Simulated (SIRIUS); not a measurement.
Crystal: HfS2.

```
Hf S
1.0
     3.63966    0.00000    0.00000
    -1.81983    3.15204    0.00000
     0.00000    0.00000    6.05556
Hf S
1 2
Cartesian
  0.0000 0.0000 0.0000
  0.0000 2.1014 1.4294
  1.8198 1.0507 4.6262
```

The cell is a database's computed one.

Base run:

```yaml
Program: SIRIUS 7.12.0
Functional: PBE
Potentials_or_basis: all-electron FP-LAPW
Cutoff: 180 eV
Basis: apw+lo standard
k_mesh: 8 × 8 × 5
Occupations: fermi-dirac, width 0.05 eV
Spin: spin-orbit coupling, no magnetisation
```

Its results: band gap on the k mesh 1.11 eV, indirect (least direct gap 1.89 eV); largest force 0.213 eV/Å.

Q: The run is repeated on the same cell with these changes: spin from spin-orbit coupling, no magnetisation to no spin polarisation. What comes out?

A: Band gap on the k mesh 1.20 eV, indirect (least direct gap 1.92 eV); largest force 0.208 eV/Å.

Spin-orbit coupling splits the band edges, which narrows the gap.

Caveats: the basis has no p1/2 orbitals, so spin-orbit splittings of heavy p shells come out too small (some runs); spin-orbit coupling enters by second variation, whose total energy isn't converged in the number of states and isn't listed, and the forces lack its term (some runs); spin-orbit coupling is left out, which moves the levels of the heavy elements (some runs).

Wall times with 3 atoms in the input: PBE band structure, 2.4 min; PBE band structure with spin-orbit coupling, 4 min. They ran on one thread of Intel Xeon 6975P-C (Granite Rapids). The times give a sense of scale, and aren't a controlled comparison. The hosts were shared, so the times are rough.
